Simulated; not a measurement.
# Cu2O (Cuprite) (Pn-3m): further runs

One crystal, Cu2O (Cuprite), is run at these levels: revPBE, BLYP; tasks: projected density of states.

All numbers are computed with an electronic-structure code; they aren't measurements. Logs are shortened: lines on timing, memory, paths and dates and some standing lists are left out, and cuts for length are marked.

**Measured values to compare with.**

“Importance of surface oxygen vacancies for ultrafast hot carrier relaxation and transport in Cu2O”, 2021, arxiv:2103.03167 quotes, for a bulk crystal of Cu2O: band gap 2.17 eV (direct).

How close the calculation comes is told below.

## Step 1: The crystal as given

Symmetry: Pn-3m, No. 224, cubic system. Conventional cell: a = 4.260 Å, b = 4.260 Å, c = 4.260 Å, α = 90.00°, β = 90.00°, γ = 90.00°. Around Cu (site symmetry -3m) lie 2 O at 1.84 Å. O (site symmetry -43m) has 4 Cu at 1.84 Å as nearest neighbours.

## Step 2: Projected density of states, revPBE

The input, input.yaml:

```yaml
crystal:
  lattice:
    - [4.26, 0.0, 0.0]
    - [0.0, 4.26, 0.0]
    - [0.0, 0.0, 4.26]
  atoms:
    - { symbol: Cu, position: [0.75, 0.25, 0.75] }
    - { symbol: Cu, position: [0.75, 0.75, 0.25] }
    - { symbol: Cu, position: [0.25, 0.75, 0.75] }
    - { symbol: Cu, position: [0.25, 0.25, 0.25] }
    - { symbol: O, position: [0.5, 0.5, 0.5] }
    - { symbol: O, position: [0.0, 0.0, 0.0] }
hamiltonian:
  xc: revpbe
  pseudopotentials: { kind: paw }
kpoints:
  mp_grid: { grid: [6, 6, 6] }
scf:
  occupations: { method: fermi_dirac, width: 0.05 }
  n_extra_bands: 15
output:
  forces: true
  stress: true
  eigenvalues: true
  dos: { projected: true, de: 0.05, nscf_kmesh: { grid: [9, 9, 9] } }
```

Potentials or basis: built-in PAW.

Launch:

```console
> dft run input.yaml --threads 2 --pin off --max-ram 5632MiB --backend cpu --events-out ev --progress --plain --runs-dir out
```

Log:

```text
Warning: RAYON_NUM_THREADS=2 ignored (pool sized by the plan → 2); use --threads N
scf.n_extra_bands = 15 over 44 filled bands (N_el = 88.0): the run solves 59 bands
Engine: dft, x86_64-unknown-linux-gnu
Pseudopotentials: kind: paw
Pseudopotential: Cu, paw, valence charge 19, recommended cutoff 420 eV (normal), Cu.paw
Pseudopotential: O, paw, valence charge 6, recommended cutoff 420 eV (normal), O.paw
Functional definition: revPBE
  parameter kappa = 1.245
  parameter beta = 0.06672455060314922
  exchange = pbe_x(kappa = kappa, mu = beta*pi^2/3)
  correlation = pbe_c(beta = beta)
Crystal: 6 atoms, lattice volume = 77.309 Å³
Basis set: ecut = 420 eV, 1503 PW (Γ), exchange–correlation on 60×60×60 points (8 copies of the dense FFT grid, shifted against one another)
Bands: 59, of which v1, the nominal top of the filled ones, is band 44 counted from 1 (43 counted from 0)
Symmetry: 48 space group operations
Space group: Pn-3m (ITA 224), of the structure as read, at distance tolerance 4.3e-5 Å
k-points: 20 of 216
Non-local potential: Cu, projectors of the file, l = 0: 3, l = 1: 2, l = 2: 3, l = 3: 1
Non-local potential: O, projectors of the file, l = 0: 2, l = 1: 2, l = 2: 1
PAW form: soft (Blöchl's): semilocal exchange-correlation on the pseudo side does not see the compensation charge
PAW frozen core: Cu, regenerated for the run's functional, and the local potential with it (the file was generated under x = pbe(κ = 0.804, μ = 0.2195149727645171), c = pbe(β = 0.06672455060314922))
PAW frozen core: O, regenerated for the run's functional, and the local potential with it (the file was generated under x = pbe(κ = 0.804, μ = 0.2195149727645171), c = pbe(β = 0.06672455060314922))
PAW one-centre angular grid: Cu, 590 points (default); XC on 64 Gauss nodes
PAW one-centre angular grid: O, 110 points (default); XC on 64 Gauss nodes
Initial density: superposition of atomic densities (neutral atoms: chi_scale 0, normalization atom), corrected by the library's trained network
Initial wavefunctions: pseudopotential atomic-orbital guess
Functional: x = revpbe(κ = 1.245, μ = 0.2195149727645171), c = pbe(β = 0.06672455060314922)
SCF iter   1: F=—  HF=-27650.311087 eV  |F-HF|=—  |Δ(HF+E_count)|=         —  Δρ=6.19e-3  dr2=1.58e-2  ethr=1.77e-3  ⟨swp⟩=5.4  Hψ=4390  notcnv=0  defer=24
preconditioner: auto → Resta (q_TF=auto, 2.788 Å⁻¹)  ε∞=6.8  [insulator: Δε(μ)=0.540 eV  Ē_g=13.089 eV  σ=0.050 eV  W_gap=0.99  n_scr=26 (ndim 8)  ℏωp=31.6 eV  f_vac=0.023  D(μ)=0.00/eV (n_scr^D=0)  ε∞_Penn≈6.8]
SCF iter   2: F=—  HF=-27650.311547 eV  |F-HF|=—  |Δ(HF+E_count)|=   4.60e-4  Δρ=4.52e-3  dr2=8.38e-3  ethr=1.80e-5  ⟨swp⟩=2.6  Hψ=2261  notcnv=0  defer=157
SCF iter   3: F=—  HF=-27650.308938 eV  |F-HF|=—  |Δ(HF+E_count)|=   2.61e-3  Δρ=1.08e-3  dr2=3.88e-4  ethr=9.52e-6  ⟨swp⟩=2.0  Hψ=1552  notcnv=0  defer=157
SCF iter   4: F=—  HF=-27650.309193 eV  |F-HF|=—  |Δ(HF+E_count)|=   2.55e-4  Δρ=3.19e-4  dr2=4.65e-5  ethr=4.41e-7  ⟨swp⟩=2.1  Hψ=1193  notcnv=0  defer=157
SCF iter   5: F=—  HF=-27650.309019 eV  |F-HF|=—  |Δ(HF+E_count)|=   1.74e-4  Δρ=1.48e-4  dr2=1.01e-5  ethr=5.29e-8  ⟨swp⟩=2.0  Hψ=1338  notcnv=0  defer=157
SCF iter   6: F=—  HF=-27650.309024 eV  |F-HF|=—  |Δ(HF+E_count)|=   5.29e-6  Δρ=2.85e-5  dr2=4.25e-7  ethr=1.15e-8  ⟨swp⟩=2.0  Hψ=1576  notcnv=0  defer=157
SCF iter   7: F=—  HF=-27650.309025 eV  |F-HF|=—  |Δ(HF+E_count)|=   3.21e-7  Δρ=1.77e-5  dr2=1.78e-7  ethr=1.14e-10  ⟨swp⟩=9.0  Hψ=5498  notcnv=0
SCF iter   8: F=-27650.309025 eV  HF=-27650.309025 eV  |F-HF|=4.93e-9  |Δ(HF+E_count)|=   8.02e-8  Δρ=2.49e-6  dr2=3.60e-9  ethr=1.14e-10  ⟨swp⟩=4.5  Hψ=3732  notcnv=0
SCF 1 converged in 8 iterations: F = -27650.309025 eV  dr2 = 3.60e-9
NSCF: frozen V_eff on 35 k-points
SCF converged after 8 iterations
Free energy (F): -27650.309025 eV
Harris-Foulkes:  -27650.309025 eV  (|F-HF|=4.93e-9)
Internal energy: -27650.308941 eV  (E = F + TS)
E sigma→0 (E₀):  -27650.308983 eV
Entropy (-TS):   -0.000084 eV (-0.014 meV/atom)
Fermi energy:    11.443517 eV
--- Per-component energies (eV) ---
  E_band       = -1821.414987
  E_kinetic    = 1545.138979
  E_local      = -19744.072096  (includes V_loc(G=0)·N_el)
  E_nonlocal   = 1675.114042
  E_hartree    = 8623.102603
  E_xc         = -499.534772
  E_vxc        = -641.151106  (∫ρ·V_xc dr)
  E_paw        = -6999.653891  (= ΣΔE_a)
  E_vpaw       = -1902.658930  (= ΣTr[D̂ρ^β])
  E_aug_tail   = 0.006103  (compensation charges beyond the density's cutoff)
  E_ewald      = -12250.259150
  E_core_change = -0.150760  (= ΣΔE_core)
  E_smearing   = -0.000084  (= −TS)
  E_closure    = -0.000000  (closes the sum)
  Σ components = -27650.309025   (vs F -27650.309025, Δ=0.00e0)
--- Forces (eV/Å), atoms counted from 1 ---
  atom   1  Cu     0.00000000    -0.00000000     0.00000000
  atom   2  Cu     0.00000000    -0.00000000    -0.00000000
  atom   3  Cu     0.00000000    -0.00000000    -0.00000000
  atom   4  Cu     0.00000000    -0.00000000     0.00000000
  atom   5  O     -0.00000000     0.00000000     0.00000000
  atom   6  O     -0.00000000    -0.00000000     0.00000000
  max |Σ_I F_I| component: 2.31e-18 eV/Å
--- Stress (GPa, compression-positive) ---
        6.372533       0.000000       0.000000
        0.000000       6.372533       0.000000
        0.000000       0.000000       6.372533
  P = ⅓ Tr σ = 6.3725 GPa (63.725 kbar)
--- Band table (eV; the first three rows and the last of 20) ---
  k-point 0: bands = ["-101.0409", "-101.0396", "-101.0396", "-101.0396", "-58.5419", "-58.5277", "-58.5277", "-58.5277", "-58.3084", "-58.3084", "-58.3008", "-58.3008", "-58.3008", "-58.2974", "-58.2974", "-58.2974", "-9.1567", "-8.4164", "3.8395", "3.8395", "3.8395", "6.2389", "6.2730", "6.2730", "6.2730", "8.1035", "8.1035", "8.2364", "8.2364", "8.2364", "9.1128", "9.1128", "9.2276", "9.2276", "9.2276", "9.3677", "9.3677", "9.3677", "9.5654", "9.5654", "9.5654", "11.1275", "11.1275", "11.1275", "11.6629", "12.3526", "12.3526", "19.0732", "19.0732", "19.0732", "20.4357", "20.4357", "20.4357", "21.6429", "23.8062", "23.8062", "23.8249", "23.8249", "23.8249"]
  k-point 1: bands = ["-101.0409", "-101.0397", "-101.0395", "-101.0395", "-58.5409", "-58.5286", "-58.5276", "-58.5276", "-58.3079", "-58.3077", "-58.3013", "-58.3006", "-58.3006", "-58.2982", "-58.2976", "-58.2976", "-9.1064", "-8.4650", "3.9085", "3.9419", "3.9419", "5.6801", "6.0153", "6.0153", "6.6964", "8.1525", "8.2376", "8.2619", "8.4266", "8.4266", "9.1006", "9.1323", "9.1684", "9.2644", "9.2644", "9.2750", "9.4242", "9.4242", "9.4306", "9.5417", "9.5417", "10.2664", "11.0594", "11.0594", "11.9030", "12.7895", "13.2646", "18.5970", "18.9434", "18.9434", "19.1065", "19.8580", "19.8580", "22.6645", "23.6155", "23.9931", "24.5786", "24.5786", "25.4855"]
  k-point 2: bands = ["-101.0406", "-101.0399", "-101.0396", "-101.0396", "-58.5383", "-58.5312", "-58.5276", "-58.5276", "-58.3065", "-58.3057", "-58.3027", "-58.3002", "-58.3002", "-58.3002", "-58.2980", "-58.2980", "-8.9695", "-8.5987", "4.1247", "4.2171", "4.2171", "5.0467", "5.5049", "5.5049", "7.1534", "8.1427", "8.3026", "8.5357", "8.7449", "8.7449", "8.9149", "8.9872", "9.0724", "9.1859", "9.2151", "9.2151", "9.3391", "9.3919", "9.4676", "9.4676", "9.7192", "9.7192", "10.8773", "10.8773", "12.5558", "13.8676", "13.8698", "17.1352", "18.6850", "18.6850", "18.7868", "19.0986", "19.0986", "22.4308", "23.9944", "24.9291", "25.5952", "25.5952", "25.6796"]
  k-point 19: bands = ["-101.0400", "-101.0398", "-101.0398", "-101.0398", "-58.5424", "-58.5275", "-58.5275", "-58.5275", "-58.3077", "-58.3077", "-58.3077", "-58.2978", "-58.2978", "-58.2976", "-58.2976", "-58.2976", "-8.9798", "-8.4931", "3.9355", "3.9355", "3.9355", "5.3944", "5.3944", "5.3944", "7.8929", "7.8929", "7.8929", "8.6060", "8.6060", "8.8351", "8.8351", "8.8351", "9.1844", "9.1844", "9.1844", "9.3797", "9.3797", "9.3797", "9.5117", "9.5117", "10.1439", "10.5586", "10.5586", "10.5586", "13.5663", "13.5663", "13.5663", "16.0167", "16.0167", "16.0167", "18.2116", "18.8324", "25.0501", "25.0501", "26.1208", "26.1208", "26.1208", "27.3722", "27.3722"]
```

dos.tsv:

```text
# E-E_F[eV]	g_bin_mean(E)[states/eV]	N(E)
# format = dft-dos/2
# fermi_ev = 11.449674
# fermi_mp_grid = 9 9 9
# fermi_mp_shift = 0 0 0
# nscf_kmesh_grid = 9 9 9
# nscf_kmesh_shift = 0 0 0
# g_bin_mean(E): the states in a bin one row spacing wide, centred on E, divided by that spacing. States that the method places at a single energy (under output.dos.method: tetrahedron, those of a tetrahedron whose four corners have one energy) are counted whole in the row whose bin holds that energy (on the edge of two bins, in the lower row). The sum of g_bin_mean over a run of rows, times the row spacing, is the number of states from half a spacing under the first of them to half a spacing over the last (a plain sum, not the trapezoid rule).
-112.990598	0.000000e0	0.000000e0
-112.940598	0.000000e0	0.000000e0
-112.890598	0.000000e0	0.000000e0
-112.840598	0.000000e0	0.000000e0
-112.790598	0.000000e0	0.000000e0
-112.740598	0.000000e0	0.000000e0
[... 2585 lines left out ...]
16.559402	0.000000e0	1.180000e2
16.609402	0.000000e0	1.180000e2
```

Wall time 8.8 s (2 threads of Intel Xeon Platinum 8488C (Sapphire Rapids), shared host); peak memory 0.46 GiB.

What came out:

```
Free energy            : -27650.3090 eV
Pressure               : 6.4 GPa
Band gap on the k mesh : 0.54 eV, direct
```

States per cell in windows of 0.5 eV (zero at the valence-band top; states under -8 eV left out):
| from (eV) | total | Cu 3d | O 2p | Cu 4s | O 2s | Cu 3p |
| --- | --- | --- | --- | --- | --- | --- |
| -8.0 | 0.00 | 0.00 | 0.00 | 0.00 | 0.00 | 0.00 |
| -7.5 | 3.30 | 0.73 | 2.10 | 0.44 | 0.01 | 0.00 |
| -7.0 | 2.32 | 0.55 | 1.54 | 0.20 | 0.02 | 0.00 |
| -6.5 | 1.53 | 0.33 | 1.08 | 0.07 | 0.02 | 0.00 |
| -6.0 | 3.75 | 0.69 | 2.92 | 0.05 | 0.01 | 0.01 |
| -5.5 | 1.04 | 0.17 | 0.85 | 0.01 | 0.00 | 0.00 |
| -5.0 | 0.06 | 0.01 | 0.05 | 0.00 | 0.00 | 0.00 |
| -4.5 | 0.25 | 0.12 | 0.03 | 0.10 | 0.00 | 0.00 |
| -4.0 | 0.69 | 0.41 | 0.02 | 0.25 | 0.00 | 0.00 |
| -3.5 | 1.97 | 1.54 | 0.01 | 0.41 | 0.00 | 0.00 |
| -3.0 | 4.37 | 4.07 | 0.04 | 0.23 | 0.00 | 0.00 |
| -2.5 | 10.91 | 10.66 | 0.09 | 0.11 | 0.01 | 0.00 |
| -2.0 | 12.98 | 12.59 | 0.23 | 0.10 | 0.02 | 0.00 |
| -1.5 | 4.21 | 3.37 | 0.57 | 0.22 | 0.01 | 0.00 |
| -1.0 | 2.69 | 1.90 | 0.39 | 0.35 | 0.02 | 0.00 |
| -0.5 | 1.91 | 1.30 | 0.37 | 0.21 | 0.00 | 0.00 |
| 0.0 | 0.01 | 0.01 | 0.00 | 0.00 | 0.00 | 0.00 |
| 0.5 | 0.08 | 0.04 | 0.00 | 0.02 | 0.02 | 0.00 |
| 1.0 | 0.25 | 0.10 | 0.03 | 0.06 | 0.04 | 0.00 |
| 1.5 | 0.85 | 0.22 | 0.11 | 0.28 | 0.10 | 0.00 |
| 2.0 | 1.30 | 0.24 | 0.16 | 0.42 | 0.10 | 0.00 |
| 2.5 | 1.75 | 0.26 | 0.27 | 0.47 | 0.07 | 0.00 |
| 3.0 | 1.12 | 0.12 | 0.16 | 0.21 | 0.01 | 0.00 |
| 3.5 | 0.87 | 0.09 | 0.14 | 0.21 | 0.00 | 0.00 |
| 4.0 | 0.75 | 0.05 | 0.08 | 0.25 | 0.01 | 0.00 |
| 4.5 | 0.66 | 0.04 | 0.07 | 0.23 | 0.00 | 0.00 |
| 5.0 | 0.85 | 0.04 | 0.09 | 0.30 | 0.00 | 0.00 |
| 5.5 | 0.79 | 0.02 | 0.05 | 0.25 | 0.01 | 0.00 |
| 6.0 | 0.89 | 0.02 | 0.05 | 0.25 | 0.01 | 0.00 |
| 6.5 | 0.92 | 0.01 | 0.04 | 0.26 | 0.00 | 0.00 |
| 7.0 | 0.69 | 0.01 | 0.04 | 0.26 | 0.00 | 0.00 |
| 7.5 | 0.85 | 0.01 | 0.05 | 0.26 | 0.00 | 0.00 |

Caveat: the pressure holds a Pulay correction of +0.4 GPa for the finite cutoff; the PAW data sets come from PBE, with cores solved anew for the run's functional, which leaves a small shift of forces and pressure; the density of states is complete only up to the lowest level of the last band computed.

## Step 3: Projected density of states, BLYP

Edit input.yaml of step 2 so:

```diff
@@ -13,3 +13,3 @@
 hamiltonian:
-  xc: revpbe
+  xc: blyp
   pseudopotentials: { kind: paw }
@@ -25 +25,5 @@
   dos: { projected: true, de: 0.05, nscf_kmesh: { grid: [9, 9, 9] } }
+  write_density: true
+  write_potential: true
+  elf: true
+  volumetric_format: npy
```

Potentials or basis: built-in PAW.

Launch:

```console
> dft run input.yaml --threads 2 --pin off --max-ram 5632MiB --backend cpu --events-out ev --progress --plain --runs-dir out
```

It took 9.7 s on 2 threads of Intel Xeon Platinum 8488C (Sapphire Rapids), shared host; peak memory 0.44 GiB.

The run converged. Its results:

| Property | Result |
| --- | --- |
| Free energy | -27673.6925 eV |
| Pressure | 8.5 GPa |
| Band gap on the k mesh | 0.66 eV, direct |

Levels at points of the mesh, in eV from the valence-band top:
| k point | band 40 | band 41 | band 42 | band 43 | band 44 | band 45 | band 46 | band 47 | band 48 | band 49 |
| --- | --- | --- | --- | --- | --- | --- | --- | --- | --- | --- |
| (0.00, 0.00, 0.00) | -1.56 | -1.56 | 0.00 | 0.00 | 0.00 | 0.66 | 1.43 | 1.43 | 7.95 | 7.95 |
| (0.00, 0.00, -0.50) | -1.68 | -1.19 | -1.19 | -0.39 | -0.39 | 2.38 | 2.38 | 4.39 | 4.39 | 7.34 |
| (0.00, -0.50, -0.50) | -1.47 | -1.21 | -1.21 | -0.65 | -0.65 | 2.08 | 2.08 | 3.97 | 3.97 | 6.87 |
| (-0.50, -0.50, -0.50) | -1.61 | -0.95 | -0.57 | -0.57 | -0.57 | 2.63 | 2.63 | 2.63 | 4.95 | 4.95 |

States per cell in windows of 0.5 eV (zero at the valence-band top; states under -8 eV left out):
```
from (eV)  total  Cu 3d  O 2p  Cu 4s  O 2s  Cu 3p
     -8.0   0.00   0.00  0.00   0.00  0.00   0.00
     -7.5   3.08   0.69  1.97   0.41  0.01   0.00
     -7.0   2.47   0.59  1.63   0.21  0.02   0.00
     -6.5   1.53   0.33  1.08   0.07  0.02   0.00
     -6.0   3.72   0.70  2.88   0.05  0.01   0.01
     -5.5   1.15   0.19  0.93   0.01  0.00   0.00
     -5.0   0.07   0.01  0.06   0.00  0.00   0.00
     -4.5   0.25   0.12  0.03   0.09  0.00   0.00
     -4.0   0.70   0.42  0.02   0.25  0.00   0.00
     -3.5   2.14   1.69  0.01   0.43  0.00   0.00
     -3.0   4.82   4.53  0.05   0.21  0.00   0.00
     -2.5  11.74  11.51  0.08   0.10  0.01   0.00
     -2.0  12.42  11.92  0.31   0.12  0.02   0.00
     -1.5   3.50   2.70  0.54   0.21  0.01   0.00
     -1.0   2.98   2.09  0.45   0.40  0.02   0.00
     -0.5   1.46   0.99  0.29   0.16  0.00   0.00
      0.0   0.00   0.00  0.00   0.00  0.00   0.00
      0.5   0.06   0.03  0.00   0.01  0.01   0.00
      1.0   0.23   0.10  0.03   0.06  0.04   0.00
      1.5   0.63   0.18  0.09   0.20  0.08   0.00
      2.0   1.41   0.26  0.17   0.48  0.13   0.00
      2.5   1.60   0.24  0.24   0.47  0.07   0.00
      3.0   1.25   0.13  0.18   0.25  0.01   0.00
      3.5   0.96   0.09  0.15   0.23  0.00   0.00
      4.0   0.74   0.05  0.09   0.26  0.01   0.00
      4.5   0.67   0.04  0.07   0.23  0.00   0.00
      5.0   0.87   0.04  0.09   0.32  0.00   0.00
      5.5   0.79   0.02  0.05   0.25  0.01   0.00
      6.0   0.90   0.02  0.05   0.27  0.01   0.00
      6.5   0.98   0.02  0.05   0.29  0.01   0.00
      7.0   0.71   0.01  0.05   0.29  0.00   0.00
      7.5   0.83   0.01  0.05   0.26  0.00   0.00
```

Caveat: the pressure holds a Pulay correction of +0.5 GPa for the finite cutoff; the PAW data sets come from PBE, with cores solved anew for the run's functional, which leaves a small shift of forces and pressure; the density of states is complete only up to the lowest level of the last band computed.

## Step 4: Against experiment

Step 2. Measured gap of Cu2O: 2.17 eV (direct; quoted in “Importance of surface oxygen vacancies for ultrafast hot carrier relaxation and transport in Cu2O”, 2021, arxiv:2103.03167). This calculation gives 0.54 eV (-1.63 eV). So large a miss can be the level of theory's own, or it may mean another phase, state or a wrong row. The value is that of revPBE on a finite k mesh, which can miss the band edges, without temperature or zero-point motion. Semilocal functionals fall short of measured gaps as a rule.

Step 3. Measured gap of Cu2O: 2.17 eV (direct; quoted in “Importance of surface oxygen vacancies for ultrafast hot carrier relaxation and transport in Cu2O”, 2021, arxiv:2103.03167). This calculation gives 0.66 eV (-1.51 eV). So large a miss can be the level of theory's own, or it may mean another phase, state or a wrong row. The value is that of BLYP on a finite k mesh, which can miss the band edges, without temperature or zero-point motion. Semilocal functionals fall short of measured gaps as a rule.
